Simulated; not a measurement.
Structure: GaAsO4 (P3_121) from a database structure, at its r2SCAN minimum. It is trigonal, P3_121 (No. 152); conventional cell a = 4.998 Å, c = 11.438 Å, 13.75 Å³ an atom. Around Ga lie 4 O at 1.83–1.84 Å; around As lie 4 O at 1.68–1.69 Å; around O lie 1 As at 1.68 Å and 1 Ga at 1.84 Å; around O lie 1 As at 1.69 Å and 1 Ga at 1.83 Å.

```yaml
crystal:
  lattice:
    - [4.99821, 0.00000, 0.00000]
    - [-2.49910, 4.32858, 0.00000]
    - [0.00000, 0.00000, 11.43840]
  atoms:
    - { symbol: Ga, position: [0.45101, 0.00000, 0.33333] }
    - { symbol: Ga, position: [0.00000, 0.45101, 0.66667] }
    - { symbol: Ga, position: [0.54899, 0.54899, 0.00000] }
    - { symbol: As, position: [0.44910, 0.00000, 0.83333] }
    - { symbol: As, position: [0.00000, 0.44910, 0.16667] }
    - { symbol: As, position: [0.55090, 0.55090, 0.50000] }
    - { symbol: O, position: [0.29569, 0.39698, 0.12829] }
    - { symbol: O, position: [0.60302, 0.89872, 0.46163] }
    - { symbol: O, position: [0.10128, 0.70431, 0.79496] }
    - { symbol: O, position: [0.89872, 0.60302, 0.53837] }
    - { symbol: O, position: [0.70431, 0.10128, 0.20504] }
    - { symbol: O, position: [0.39698, 0.29569, 0.87171] }
    - { symbol: O, position: [0.39756, 0.31757, 0.38310] }
    - { symbol: O, position: [0.68243, 0.07999, 0.71644] }
    - { symbol: O, position: [0.92001, 0.60244, 0.04977] }
    - { symbol: O, position: [0.07999, 0.68243, 0.28356] }
    - { symbol: O, position: [0.60244, 0.92001, 0.95023] }
    - { symbol: O, position: [0.31757, 0.39756, 0.61690] }
```

The questions ask for values computed with an electronic-structure code on this geometry. The values are computed, non-magnetic, and not measurements.

**Question.** Is there a gap with r2SCAN, and of what kind?

**Answer.** r2SCAN gives an indirect gap of 4.14 eV, from M to Γ; the least direct gap is 4.20 eV at Γ.

**Question.** Estimate the gap with PBE on 6×6×2.

**Answer.** PBE gives an indirect gap of 3.52 eV, from M to Γ; the least direct gap is 3.59 eV at Γ. The gap differs by -0.62 eV from r2SCAN's.

**Question.** Estimate the gap with HSE06 on 6×6×2.

**Answer.** With HSE06 the valence top lies at M and the conduction bottom at Γ, 5.41 eV higher; the smallest vertical gap, at Γ, is 5.49 eV. The gap differs by +1.27 eV from r2SCAN's.

**Question.** What does PBE0 give for the gap (6×6×2 mesh)?

**Answer.** PBE0 gives an indirect gap of 6.15 eV, from M to Γ; the least direct gap is 6.24 eV at Γ. The gap differs by +2.01 eV from r2SCAN's.

**Question.** What do these levels agree on?

**Answer.** r2SCAN covers 33 % of the step from PBE to HSE06. All these functionals give a gap of the same kind, indirect.

The meshes of the hybrids are coarse, so their gaps aren't converged to the digits shown.

Time and hardware: 7 timed runs behind this (inputs of 18 atoms) took 9.8 s to 3.7 min of wall time each (median 20 s), on one NVIDIA H100 GPU, with 2 threads of AMD EPYC 7R13 (Zen 3). Of these: PBE band structure, 9.8 s; r2SCAN single point, 9.8 s; r2SCAN relaxation, 20 s; PBE relaxation, 24 s; HSE06 single point, 3.5 min; PBE0 single point, 3.7 min. Each time covers all that its run computed. The hosts were shared, and the program was a development build.
